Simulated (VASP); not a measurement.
The system is NbSb2.

```
Nb Sb
1.0
     5.11950   -1.81595    0.00000
     5.11950    1.81595    0.00000
    -4.17531    0.00000    7.21149
Nb Sb
2 4
Cartesian
  7.3622 0.0000 2.1923
  -1.2985 0.0000 5.0192
  1.3412 0.0000 0.1947
  4.7225 0.0000 7.0168
  4.4615 0.0000 2.8341
  1.6021 0.0000 4.3774
```

```yaml
Program: VASP 6.6.1
Task: relaxation of cell and atoms
Functional: r2SCAN
Potentials_or_basis: VASP PAW PBE potentials, release 64 (Nb_sv, Sb)
Cutoff: 600 eV
k_mesh: 12 × 12 × 6
Occupations: methfessel-paxton, width 0.1 eV
Spin: no spin polarisation
```

At the start: pressure 2.8 GPa; volume 22.35 Å³/atom.

Problem. How do energy, volume and symmetry change on relaxing?

Solution. Over 12 steps the energy falls by 16.7 meV/atom and the volume is 22.89 Å³/atom (+2.4 %); space group C2/m (No. 12, to 0.05 Å).

Step by step:
```
step  energy change (eV)  largest force (eV/Å)  pressure (GPa)  volume (Å³)
   1              0.0000                0.7682            2.76       134.09
   2             -0.0287                0.2594           -3.35       141.68
   3             -0.0620                0.4377           -0.94       138.35
   4             -0.0892                0.1567            0.00       137.43
   5             -0.0909                0.1647            0.32       137.14
   6             -0.0975                0.1005           -0.17       137.76
   7             -0.0978                0.0874           -0.28       137.90
   8             -0.0998                0.0554            0.14       137.31
   9             -0.0998                0.0539            0.17       137.27
  10             -0.1002                0.0166           -0.14       137.55
  11             -0.1003                0.0086           -0.06       137.47
  12             -0.1004                0.0073            0.03       137.34
```

Final structure:
```xyz
6
Lattice="5.1427 -1.8377 -0.0062 5.1427 1.8377 -0.0062 -4.2026 0.0000 7.2710" Properties=species:S:1:pos:R:3 pbc="T T T"
Nb    7.4234    0.0000    2.2385
Nb   -1.3406    0.0000    5.0202
Sb    1.3824    0.0000    0.2583
Sb    4.7004    0.0000    7.0004
Sb    4.4823    0.0000    2.8319
Sb    1.6004    0.0000    4.4267
```

Caveat: the PAW data sets were made with another functional, which shifts forces and pressure a little.

The r2SCAN cell relaxation behind this (6 atoms in its input) took 2.1 h of wall time on 4 MPI ranks of Intel Xeon 6975P-C (Granite Rapids). Launch command: `mpirun -np 4 vasp_std > vasp.out`. The host was shared with other jobs.
